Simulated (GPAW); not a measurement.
The system is SrMn2P2.

```
Sr Mn P
1.0
     3.85173    0.00000    0.00000
    -1.92586    3.33569    0.00000
     0.00000    0.00000    7.12575
Sr Mn P
1 2 2
Direct
  0.00000 0.00000 0.00000
  0.33333 0.66667 0.61223
  0.66667 0.33333 0.38777
  0.33333 0.66667 0.29406
  0.66667 0.33333 0.70594
```

The cell is a database's computed one.

Program: GPAW 26.7.0. Alike in all runs: task single point; potentials or basis GPAW PAW data sets (gpaw-data 1.2.1), pw; spin collinear, ferromagnetic start; cell as given; k mesh 6 × 6 × 3; cutoff (eV) 600; smearing fermi-dirac 0.05 eV.

Q: Order these runs on this cell by their pressure, lowest first.
A. level PBE+U; U Mn d U = 5 eV
B. level PBE+U; U Mn d U = 2 eV
C. level PBE+U; U Mn d U = 6 eV
D. level PBE
E. level PBE+U; U Mn d U = 4 eV

A: D (0.1 GPa), B (8.7 GPa), E (23.9 GPa), A (27.2 GPa), C (29.6 GPa).

Caveats: only a ferromagnetic start was run, and an antiferromagnetic order may lie lower in energy; the U is typed as a test and isn't derived for this compound (some runs); the pressure on the cell as given is tens of GPa (some runs).

Wall-clock times with 5 atoms in the input: PBE+U single point (4 runs), 99 s to 2.3 min each; PBE single point, 1.8 min. They ran on one thread of Arm Neoverse V2. Each time covers all that its run computed. The hosts were shared with other jobs, which can slow a run.
